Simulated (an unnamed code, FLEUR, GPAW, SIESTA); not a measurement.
One calculation of Li2Se, 4 ways

```
CELL_PARAMETERS angstrom
0.00000 3.00250 3.00250
3.00250 0.00000 3.00250
3.00250 3.00250 0.00000
ATOMIC_POSITIONS crystal
Se 0.00000 0.00000 0.00000
Li 0.75000 0.75000 0.75000
Li 0.25000 0.25000 0.25000
```

Alike in all runs: task band structure; functional LDA; k mesh 8 × 8 × 8; occupations fermi-dirac, width 0.05 eV; no spin polarisation; no spin-orbit coupling. LDA stands for any of its common fits. Pressure is positive in compression and, in plane waves, holds the error of the finite cutoff. Gaps are the smaller of the mesh's and the band path's.

| program and potentials | plane-wave cutoff (eV) | notes | band gap (eV) | pressure (GPa) |
| --- | --- | --- | --- | --- |
| FLEUR, all-electron, FLAPW | - | - | 2.82 | - |
| unnamed code, all-electron LAPW, scalar-relativistic | - | - | 2.81 | -2.57 |
| GPAW, the program's PAW data sets (release 1.2.1) made for this functional | 800 | 2.67 valence electrons an atom on average | 2.81 | -2.12 |
| SIESTA, files PseudoDojo sr-lda-0.4.1-standard, DZP (energy shift 0.003 Ry; two zetas on semicore shells) | - | atomic basis; 7.33 valence electrons an atom on average | 2.99 | -2.04 |

The band gap spans 2.81 (GPAW, the program's PAW data sets (release 1.2.1) made for this functional) to 2.99 eV (SIESTA, files PseudoDojo sr-lda-0.4.1-standard, DZP (energy shift 0.003 Ry; two zetas on semicore shells)), with all-electron results at 2.81 to 2.82. The pressure spans -2.57 (unnamed code, all-electron LAPW, scalar-relativistic) to -2.04 GPa (SIESTA, files PseudoDojo sr-lda-0.4.1-standard, DZP (energy shift 0.003 Ry; two zetas on semicore shells)), with all-electron results at -2.57. Spin-orbit coupling, left out here, moves the band edges of heavy atoms. Rows in atomic bases carry the error of their basis and grid, which can be large.

The functional is the same throughout but for its coding, so the spread measures potentials, basis and numerics; runs on potential files found faulty are left out.

Wall-clock times with 3 atoms in the input: LDA band structure in the unnamed code, 3.8 s on 2 threads. The hosts were shared with other jobs. The unnamed code was a development build.
